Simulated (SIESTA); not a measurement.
The system is ZrO2.

```
CELL_PARAMETERS angstrom
5.14870 0.00000 0.00000
0.00000 5.20230 0.00000
-0.84776 0.00000 5.25516
ATOMIC_POSITIONS crystal
Zr 0.27620 0.46030 0.70900
Zr 0.72380 0.96030 0.79100
Zr 0.72380 0.53970 0.29100
Zr 0.27620 0.03970 0.20900
O 0.06940 0.16850 0.84630
O 0.93060 0.66850 0.65370
O 0.93060 0.83150 0.15370
O 0.06940 0.33150 0.34630
O 0.44900 0.74410 0.97920
O 0.55100 0.24410 0.52080
O 0.55100 0.25590 0.02080
O 0.44900 0.75590 0.47920
```

Base run:

| Quantity | Value |
| --- | --- |
| Program | SIESTA 5.4.2 |
| Functional | PBE |
| Potentials or basis | PseudoDojo 0.4 standard (PBE files) |
| Basis | DZP (energy shift 0.003 Ry; two zetas on semicore shells) |
| Grid cutoff | 800 Ry |
| Energy shift | 0.003 Ry |
| k mesh | 5 × 5 × 5 |
| Occupations | fermi-dirac, width 0.05 eV |
| Spin | no spin polarisation |

Its results: band gap on the k mesh 3.48 eV, indirect (least direct gap 3.55 eV); pressure 10.5 GPa; largest force 0.350 eV/Å.

Problem. The run is repeated on the same cell with these changes: functional from PBE to RPBE. What comes out?

Solution. Band gap on the k mesh 3.53 eV, indirect (least direct gap 3.60 eV); pressure 14.1 GPa; largest force 0.352 eV/Å.

RPBE binds less tightly than PBE, so the same cell stands under more pressure.

Caveats: the basis of atomic orbitals isn't converged, which shifts pressures, moduli and gaps; the potentials were made for another functional, which shifts forces and pressure (some runs).

Wall times with 12 atoms in the input: PBE band structure, 3.2 min; RPBE band structure, 3.7 min. They ran on one thread of Intel Xeon 6975P-C (Granite Rapids). Launch command: `siesta ZrO2.fdf > ZrO2.out 2>&1`. Each time covers all that its run computed. The hosts were shared with other jobs, which can slow a run.
